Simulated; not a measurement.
# ZnS with oxygen replacing S — gradients around a point defect

Defect: oxygen replacing S, neutral cell, 36 atoms; a supercell of ZnS (space group P6_3mc) built from a structure deposited in the COD (the entry's cell lengths or inner coordinates differ somewhat from later room-temperature determinations), with all atoms left at the host's positions.

Space group P31m (No. 157); a = 6.6026, c = 18.6900 Å, γ = 120.00°.

| site | Wyckoff | site symmetry | x | y | z |
| --- | --- | --- | --- | --- | --- |
| Zn1 | 1a | 3.m | 0.0000 | 0.0000 | 0.0000 |
| Zn2 | 2b | 3.. | 0.3333 | 0.6667 | 0.0000 |
| Zn4 | 1a | 3.m | 0.0000 | 0.0000 | 0.5000 |
| Zn5 | 2b | 3.. | 0.3333 | 0.6667 | 0.5000 |
| Zn7 | 3c | ..m | 0.3333 | 0.3333 | 0.1667 |
| Zn10 | 3c | ..m | 0.3333 | 0.0000 | 0.6667 |
| Zn13 | 3c | ..m | 0.3333 | 0.0000 | 0.3333 |
| Zn16 | 3c | ..m | 0.3333 | 0.3333 | 0.8333 |
| O | 1a | 3.m | 0.0000 | 0.0000 | 0.1250 |
| S20 | 2b | 3.. | 0.3333 | 0.6667 | 0.1250 |
| S22 | 1a | 3.m | 0.0000 | 0.0000 | 0.6250 |
| S23 | 2b | 3.. | 0.3333 | 0.6667 | 0.6250 |
| S25 | 3c | ..m | 0.3333 | 0.3333 | 0.2917 |
| S28 | 3c | ..m | 0.3333 | 0.0000 | 0.7917 |
| S31 | 3c | ..m | 0.3333 | 0.0000 | 0.4583 |
| S34 | 3c | ..m | 0.3333 | 0.3333 | 0.9583 |

One atom of each set is listed.

All values are calculated (DFT, PBE, plane waves and PAW, scalar-relativistic, 420 eV cutoff, Γ-centred 3×3×1 k-points, Fermi–Dirac smearing 0.01 eV), not measured.

Conventions: |V_zz| ≥ |V_yy| ≥ |V_xx|, η = (V_xx − V_yy)/V_zz, C_Q = eQV_zz/h.

Moments used: Q(17O) = -25.58 mb; Q(67Zn) = 122.0 mb; Q(33S) = -69.40 mb.

The last gradient column comes from a run on the pure host: its own cell of 12 atoms at the same lattice, PBE, 8×8×2 k-points, atoms as given. Small differences can come from the two k-meshes.

Task: What gradients do the nuclei at and around the defect feel?

Result: The run is not spin-polarised.

```
site  atoms alike  distance (Å)  to the next image (Å)  V_zz (10²¹ V/m²)     η  C_Q (MHz)  V_zz (η) in the pure host
   O            1          0.00                   6.60             0.088  0.00     -0.054              S 0.15 (0.00)
 Zn7            3          2.33                   4.47              3.20  0.05       9.44               0.095 (0.00)
 Zn1            1          2.34                   7.00              3.26  0.00       9.62              -0.079 (0.00)
 S20            2          3.81                   3.81             -0.53  0.00      0.896                0.15 (0.00)
 S34            3          3.81                   5.39              0.54  0.05     -0.911               0.056 (0.00)
 S25            3          3.81                   5.39              0.43  0.15     -0.719               0.030 (0.00)
Zn10            3          8.84                   9.63              0.11  0.07      0.330               0.095 (0.00)
 S23            2         10.09                  10.09              0.14  0.00     -0.242                0.15 (0.00)
```

The nearest sites are listed, then the nearest (where missing) and the farthest of each element: 8 of 16 sites, with |V_zz| up to 0.15 on the others.

Against the pure host, among the host's own atoms, the gradient tensor moves most on Zn1 at 2.34 Å, by 3.34 along its most changed direction (V_zz from -0.079 to 3.26); on S23, the farthest listed (10.09 Å), it moves by 0.00. On Zn7 the largest value lies along another axis than in the host, so the two V_zz can't be compared directly. On Zn1 and S20 the defect's part outweighs the host's, and V_zz turns sign along the same axis.

The impurity has 4 Zn at 2.33–2.34 Å.

The defect repeats with the cell of 36 atoms, so it feels its images. S20, Zn10 and S23 lie about as near to a second image as to the first, so V_zz and η there (zeros too) aren't those beside a lone defect. The neighbours have not yet relaxed around the defect (largest force 1.4 eV/Å), and relaxing can change the values around it severalfold.

Hardware: 1 thread of Intel Xeon 6975P-C (Granite Rapids) (x86_64; 16 cores open to the job, memory cap 3.0 GiB, no GPU), a shared host with a load of 0.2 a core. Wall time 35 s, CPU time 35 s, peak memory 1.2 GiB.
